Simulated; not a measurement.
**MoS2: the effect of functional**

The system is MoS2.

```
Mo S
1.0
     3.24884    0.00000    0.00000
    -1.62442    2.81358    0.00000
     0.00000    0.00000    6.35428
Mo S
1 2
Cartesian
  0.0000 0.0000 3.1771
  1.6244 0.9379 4.7319
  0.0000 1.8757 1.6224
```

Measurements of this composition are mostly on another form, of space group No. 194.

The cell isn't the ideal one: volume scaled by 1.02.

Alike in all runs:

| Quantity | Value |
| --- | --- |
| Program | unnamed code |
| Task | single point |
| Potentials or basis | all-electron LAPW, scalar-relativistic |
| Cutoff | 235 eV (chosen from the basis error) |
| Basis error allowed | 0.002 eV/atom |
| k mesh | 9 × 9 × 4 |
| Occupations | fermi-dirac, width 0.05 eV |
| Spin | no spin polarisation |

Problem. One run gave: pressure -8.3 GPa; largest force 0.45 eV/Å. Which functional did it use?
A. PBEsol
B. LDA
C. r2SCAN

Solution. B.

| functional | pressure (GPa) | largest force (eV/Å) |
| --- | --- | --- |
| LDA | -8.3 | 0.45 |
| PBEsol | -5.8 | 0.28 |
| r2SCAN | -2.6 | 0.23 |

Caveats: this functional lacks dispersion, which binds the layers, so the pressure and a relaxed spacing across them are unreliable (some runs).

Wall time of the runs with 3 atoms in the input: LDA single point, 7.6 s on 2 threads of Arm Neoverse V2; PBEsol single point, 9.6 s on 2 threads of Arm Neoverse V1; r2SCAN single point, 10 s on 2 threads of Arm Neoverse V2. This isn't a like-for-like benchmark. The hosts were shared with other jobs. The program was a development build.
